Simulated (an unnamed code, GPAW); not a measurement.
K2PdCl4: GLLB-SC, run from Python

These are simulated results from GPAW 26.7.0, not measurements. The cell began as a measured structure and was relaxed with r2SCAN in plane waves (unnamed code). All runs are without spin polarisation.

Space group P4/mmm (No. 123), tetragonal; conventional cell a = 7.074 Å, c = 4.090 Å, 29.24 Å³ an atom. K is surrounded by 8 Cl at 3.24 Å; Pd is surrounded by 4 Cl at 2.32 Å; Cl is surrounded by 1 Pd at 2.32 Å and 4 K at 3.24 Å.

GLLB-SC is a model potential. Its fundamental gap is the Kohn-Sham gap plus a derivative discontinuity, which the script evaluates at the band edges among the listed k points. Its total energy isn't variational and serves nothing here.

run.py reads:

```python
import json
from ase import Atoms
from gpaw import GPAW, PW, FermiDirac

atoms = Atoms(['K', 'K', 'Pd', 'Cl', 'Cl', 'Cl', 'Cl'],
              cell=[[7.07397176, 0.0, 0.0], [0.0, 7.07397176, 0.0], [0.0, 0.0, 4.09022815]],
              scaled_positions=[[0.0, 0.5, 0.5], [0.5, 0.0, 0.5], [0.0, 0.0, 0.0], [0.231753556, 0.231753556, 0.0], [0.768246444, 0.231753556, 0.0], [0.768246444, 0.768246444, 0.0], [0.231753556, 0.768246444, 0.0]],
              pbc=True)
calc = GPAW(mode=PW(400), xc='GLLBSC', kpts={'size': (2, 2, 4), 'gamma': True},
            occupations=FermiDirac(0.02), maxiter=100, legacy_gpaw=True, txt='gpaw.txt')
atoms.calc = calc
res = {'energy': atoms.get_potential_energy(force_consistent=True)}
res['electrons'] = calc.get_number_of_electrons()
res['k'] = calc.get_ibz_k_points().tolist()
res['levels'] = [calc.get_eigenvalues(kpt=i).tolist() for i in range(len(res['k']))]
points = [[0.0, 0.0, 0.0], [0.0, 0.5, 0.0], [0.5, 0.5, 0.0], [0.0, 0.0, 0.5], [0.0, 0.5, 0.5], [0.5, 0.5, 0.5]]
bands = calc.fixed_density(kpts=points, symmetry='off', nbands=round(res['electrons']) // 2 + 6, convergence={'bands': -2}, txt='bands.txt')
res['points'] = [bands.get_eigenvalues(kpt=i).tolist() for i in range(len(points))]
homo, lumo = bands.get_homo_lumo()
potential = calc.hamiltonian.xc.response.calculate_discontinuity_potential(homo, lumo)
res['discontinuity'] = bands.hamiltonian.xc.response.calculate_discontinuity(potential)
json.dump(res, open('results.json', 'w'))
print('free energy (eV):', round(res['energy'], 5))
```

Command: `python run.py`.

The log gpaw.txt, trimmed of paths, versions and times, then the last line on the terminal. An iter line gives the energy in eV and the logarithms of the changes of orbitals (plane waves alone) and density (c: converged):

```
___ ___ ___ _ _ _
 |   |   |_  | | | |

 | | | | | . | | | |

 |__ |  _|___|_____|  26.7.0
 |___|_|

Input parameters:
  kpts: {gamma: True,
         size: (2, 2, 4)}
  maxiter: 100
  mode: {ecut: 400.0,
         name: pw}
  occupations: {fixmagmom: False,
                name: fermi-dirac,
                width: 0.02}
  xc: GLLBSC

System changes: positions, numbers, cell, pbc, initial_charges, initial_magmoms

Initialize ...

species:
  K:
    name:    Potassium
    Z:       19.0
    valence: 9
    core:    10
    charge:  0.0  # [|e|]
    compensation charges:
      type: gauss
      rc: 0.35  # [Å]
      lmax: 2
    cutoffs:
      filter: 1.91  # [Å]
      core: 1.27  # [Å]
    projectors
    | kind |    occ | energy [eV] | rcut [Å] |

    |------|--------|-------------|----------|

    |   3s |  2.000 |     -35.517 |    1.122 |

    |   4s |  1.000 |      -3.176 |    1.122 |

    |   3p |  6.000 |     -18.819 |    1.106 |

    |    p |        |       8.392 |    1.106 |

    |    d |        |       0.000 |    0.937 |

    Using partial waves for K as LCAO basis

  Pd:
    name:    Palladium
    Z:       46.0
    valence: 16
    core:    30
    charge:  0.0  # [|e|]
    compensation charges:
      type: gauss
      rc: 0.38  # [Å]
      lmax: 2
    cutoffs:
      filter: 2.38  # [Å]
      core: 2.28  # [Å]
    projectors
    | kind |    occ | energy [eV] | rcut [Å] |

    |------|--------|-------------|----------|

    |   5s |  0.000 |      -6.885 |    1.228 |

    |   4p |  6.000 |     -55.217 |    1.360 |

    |   5p |  0.000 |      -2.454 |    1.360 |

    |   4d | 10.000 |      -8.435 |    1.228 |

    |    s |        |      20.327 |    1.228 |

    |    d |        |      18.777 |    1.228 |

    Using partial waves for Pd as LCAO basis

  Cl:
    name:    Chlorine
    Z:       17.0
    valence: 7
    core:    10
    charge:  0.0  # [|e|]
    compensation charges:
      type: gauss
      rc: 0.25  # [Å]
      lmax: 2
    cutoffs:
      filter: 1.40  # [Å]
      core: 1.49  # [Å]
    projectors
    | kind |    occ | energy [eV] | rcut [Å] |

    |------|--------|-------------|----------|

    |   3s |  2.000 |     -24.525 |    0.794 |

    |   3p |  5.000 |     -12.463 |    0.794 |

    |    s |        |       2.686 |    0.794 |

    |    p |        |      14.748 |    0.794 |

    |    d |        |       0.000 |    0.794 |

    Using partial waves for Cl as LCAO basis

Reference energy: -220022.159476  # eV

Spin-paired calculation

Convergence criteria:
 Maximum [total energy] change in last 3 cyles: 0.0005 eV / valence electron
 Maximum integral of absolute [dens]ity change: 0.0001 electrons / valence electron
 Maximum integral of absolute [eigenst]ate change: 4e-08 eV^2 / valence electron
 Maximum number of scf [iter]ations: 100
 (Square brackets indicate name in SCF output, whereas a 'c' in
 the SCF output indicates the quantity has converged.)

Symmetries present (total): 16

  ( 1  0  0)  ( 1  0  0)  ( 1  0  0)  ( 1  0  0)  ( 0  1  0)  ( 0  1  0)
  ( 0  1  0)  ( 0  1  0)  ( 0 -1  0)  ( 0 -1  0)  ( 1  0  0)  ( 1  0  0)
  ( 0  0  1)  ( 0  0 -1)  ( 0  0  1)  ( 0  0 -1)  ( 0  0  1)  ( 0  0 -1)

  ( 0  1  0)  ( 0  1  0)  ( 0 -1  0)  ( 0 -1  0)  ( 0 -1  0)  ( 0 -1  0)
[... 9 lines left out ...]
       k-points in crystal coordinates                weights
   0:     0.00000000    0.00000000    0.00000000          1/16
   1:     0.00000000    0.00000000    0.25000000          2/16
   2:     0.00000000    0.00000000    0.50000000          1/16
   3:     0.50000000    0.00000000    0.00000000          2/16
   4:     0.50000000    0.00000000    0.25000000          4/16
   5:     0.50000000    0.00000000    0.50000000          2/16
   6:     0.50000000    0.50000000    0.00000000          1/16
   7:     0.50000000    0.50000000    0.25000000          2/16
   8:     0.50000000    0.50000000    0.50000000          1/16

Wave functions: Plane wave expansion
  Cutoff energy: 400.000 eV
  Number of coefficients (min, max): 3694, 3785
  Pulay-stress correction: 0.000000 eV/Ang^3 (de/decut=0.000000)
  Using FFTW library
  ScaLapack parameters: grid=1x1, blocksize=None
  Wavefunction extrapolation:
    Improved wavefunction reuse through dual PAW basis

Occupation numbers: Fermi-Dirac:
  width: 0.0200  # eV

Eigensolver
   Davidson(niter=2)

Densities:
  Coarse grid: 35*35*20 grid
  Fine grid: 70*70*40 grid
  Total Charge: 0.000000

Density mixing:
  Method: separate
  Backend: msr1
  Linear mixing parameter: 0.05
  old densities: 10
  Width of damping distribution: 1.1
  Damping of long wavelength oscillations: 20

Hamiltonian:
  XC and Coulomb potentials evaluated on a 70*70*40 grid
  Using the GLLBSC Exchange-Correlation functional
  External potential:
    NoExternalPotential

XC parameters: GLLBSC functional being used consists of
  -----------------------------------------------------------------------
  | Weight | Module     | Description                                   |

  -----------------------------------------------------------------------
  |  1.000 | SCREENING  | GGA_X_PBE_SOL with 2 nearest neighbor stencil |

  |  1.000 | RESPONSE   | eps=0.0500 eV                                 |

  |  1.000 | XC         | GGA_C_PBE_SOL with 2 nearest neighbor stencil |

  -----------------------------------------------------------------------

Total number of cores used: 1

Number of atoms: 7
Number of atomic orbitals: 38
Number of bands in calculation: 38
Number of valence electrons: 62
Bands to converge: occupied

... initialized

Initializing position-dependent things.

Density initialized from atomic densities
Creating initial wave functions:
  38 bands from LCAO basis set

     .----------------.
    /|                |

   / |                |

  /  |                |

 *   |                |

 | K .----------------.
 |  /   Cl       Cl  /
 | /     K          /
 |/   Cl       Cl  /
 Pd---------------*
Positions:
   0 K      0.000000    3.536986    2.045114    ( 0.0000,  0.0000,  0.0000)
   1 K      3.536986    0.000000    2.045114    ( 0.0000,  0.0000,  0.0000)
   2 Pd     0.000000    0.000000    0.000000    ( 0.0000,  0.0000,  0.0000)
   3 Cl     1.639418    1.639418    0.000000    ( 0.0000,  0.0000,  0.0000)
   4 Cl     5.434554    1.639418    0.000000    ( 0.0000,  0.0000,  0.0000)
   5 Cl     5.434554    5.434554    0.000000    ( 0.0000,  0.0000,  0.0000)
   6 Cl     1.639418    5.434554    0.000000    ( 0.0000,  0.0000,  0.0000)

Unit cell:
           periodic     x           y           z      points  spacing
  1. axis:    yes    7.073972    0.000000    0.000000    35     0.2021
  2. axis:    yes    0.000000    7.073972    0.000000    35     0.2021
  3. axis:    yes    0.000000    0.000000    4.090228    20     0.2045

  Lengths:   7.073972   7.073972   4.090228
  Angles:   90.000000  90.000000  90.000000

Effective grid spacing dv^(1/3) = 0.2029

iter:   1   -30.613924
iter:   2   -27.519253   -0.40  -1.30
iter:   3   -25.388293   -0.74  -1.35
iter:   4   -25.224649   -1.42  -1.54
iter:   5   -24.804662   -1.81  -1.54
iter:   6   -24.729578   -2.48  -2.01
iter:   7   -24.710982   -2.73  -2.19
iter:   8   -24.698868c  -3.27  -2.48
iter:   9   -24.694008c  -3.85  -2.97
iter:  10   -24.698953c  -4.29  -3.34
iter:  11   -24.703235c  -4.67  -3.48
iter:  12   -24.704356c  -5.00  -3.75
iter:  13   -24.703344c  -5.40  -4.01c
iter:  14   -24.703450c  -5.71  -4.15c
iter:  15   -24.703149c  -6.16  -4.41c
iter:  16   -24.703246c  -6.51  -4.61c
iter:  17   -24.703301c  -6.99  -4.95c
iter:  18   -24.703275c  -7.25  -4.88c
iter:  19   -24.703284c  -7.79c -6.03c

Converged after 19 iterations.

Energy contributions relative to reference atoms: (reference = -220022.159476)

Kinetic:        +69.097728
Potential:      -68.143466
External:        +0.000000
XC:             -24.192783
Entropy (-ST):   -0.000000
Local:           -1.464763
SIC:             +0.000000
--------------------------
Free energy:    -24.703284
Extrapolated:   -24.703284

GLLBSC response reference energy: -1.54172 eV (from HOMO)

Showing only first 2 kpts
 Kpt  Band  Eigenvalues  Occupancy
  0    29     -1.59418    2.00000
  0    30     -1.59418    2.00000
  0    31      1.17311    0.00000
  0    32      4.13566    0.00000

  1    29     -1.71191    2.00000
  1    30     -1.71191    2.00000
  1    31      1.18978    0.00000
  1    32      4.54657    0.00000

Fermi level: 0.16446

Gap: 2.121 eV
Transition (v -> c):
  (s=0, k=3, n=30, [0.50, 0.00, 0.00]) -> (s=0, k=6, n=31, [0.50, 0.50, 0.00])
Direct/indirect transitions are different
Direct gap: 2.134 eV
Transition at: (s=0, k=6, n=30, [0.50, 0.50, 0.00])

free energy (eV): -24.70328
```

The gap in the log is over the mesh alone; results.json adds the listed points. GLLB-SC gives a gap of 3.04 eV (2.121 eV Kohn-Sham over the listed points plus 0.923 eV discontinuity). On the same cell, plane-wave PBE (unnamed code, 4×4×6 k points and the special points) gives a gap of 1.44 eV and r2SCAN a gap of 1.72 eV; on shared hosts these took about 8.7 and 17 core-seconds on the 7-atom cell. Semilocal gaps usually lie below measured ones.

The runs are scalar-relativistic, without spin-orbit coupling.
